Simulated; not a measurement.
**Structures of CaP₂Pd₂: which is lowest?**

Plane-wave DFT with scalar-relativistic PAW potentials, cutoff 420 eV, Γ-centred meshes chosen by cell and gap, Gaussian smearing with energies taken to zero width. Every cell was relaxed (cell and atoms) in a run of its own, within the symmetry of its start. Functional: PBE.

Relaxed structures (starts from databases or built by putting these elements on another compound's sites):
A. I4/mmm, 5 atoms in the computed cell, a = 4.184 Å, c = 9.703 Å; sites (symmetry × multiplicity) Ca 4/mmm × 2, P 4mm × 4, Pd -4m2 × 4; start: database
B. P-3m1, 5 atoms in the computed cell, a = 4.045 Å, c = 6.616 Å; sites (symmetry × multiplicity) Ca -3m. × 1, P 3m. × 2, Pd 3m. × 2; start: built

Q: Rank them by energy. Could pressure change the order?

A:
| structure | group | E − E(lowest) (meV/atom) | V (Å³/atom) | gap on mesh (eV) |
| --- | --- | --- | --- | --- |
| A | I4/mmm | 0.0 | 16.98 | 0.00 |
| B | P-3m1 | 99 | 18.75 | 0.00 |

A is lowest, 99 meV/atom under B. The lowest is also the densest of these, so pressure wouldn't bring one of the others in at first order. Other structures may lie lower than all of these, and vibrations aren't counted.

Of two timed runs behind this (PBE cell relaxation; inputs of 5 atoms), the shorter took 1.7 min of wall time and the longer 1.8 min, on one thread of Arm Neoverse V1 or Intel Xeon Platinum 8488C (Sapphire Rapids). The hosts were shared, and the program was a development build.
